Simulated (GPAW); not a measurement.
## AlN in GPAW: the effect of target pressure

AlN:

```
CELL_PARAMETERS angstrom
3.11300 0.00000 0.00000
-1.55650 2.69594 0.00000
0.00000 0.00000 4.98100
ATOMIC_POSITIONS crystal
Al 0.66667 0.33333 0.50000
Al 0.33333 0.66667 0.00000
N 0.66667 0.33333 0.88000
N 0.33333 0.66667 0.38000
```

Alike in all runs:

- Program: GPAW 26.7.0
- Task: relaxation of cell and atoms
- Functional: PBEsol
- Potentials or basis: PAW data sets generated in the run's folder for this functional
- Cutoff: 800 eV
- Basis: pw
- k mesh: 7 × 7 × 4
- Occupations: fermi-dirac, width 0.05 eV
- Spin: no spin polarisation

Each run relaxes the cell or the atoms first.

| target pressure | target pressure | relaxed volume (Å³/atom) | gap on the mesh (eV) |
| --- | --- | --- | --- |
| 0 GPa | - | 10.50 | 4.08 |
| 2 GPa | 2 GPa | 10.40 | 4.17 |
| 5 GPa | 5 GPa | 10.26 | 4.29 |
| 10 GPa | 10 GPa | 10.04 | 4.46 |
| 20 GPa | 20 GPa | 9.66 | 4.78 |
| 30 GPa | 30 GPa | ? | ? |

Task: What does the run with target pressure 30 GPa give?

Result: Relaxed volume 9.34 Å³/atom; gap on the mesh 5.06 eV.

Worked out: In Murnaghan's law V^(-B') rises as a straight line in P. The other rows fit best with B' = 3.5, V0 = 10.50 Å³/atom and B0 = 207 GPa, which gives 9.34 Å³/atom at 30 GPa, against the run's 9.34. A parabola through the other rows of the gap on the mesh, of slope 0.0211 eV per GPa there, extrapolates to 5.02 eV, against the run's 5.06.

Caveats: the real-space grid changes only in steps as the cell moves; an odd mesh through Γ misses points on the zone boundary, where band edges often lie (some runs).

Cost: 6 timed runs behind this (PBEsol cell relaxation; inputs of 4 atoms) needed 47 to 68 s of wall time each (median 58 s), on one thread of Intel Xeon 6975P-C (Granite Rapids). The hosts were shared with other jobs, which can slow a run.
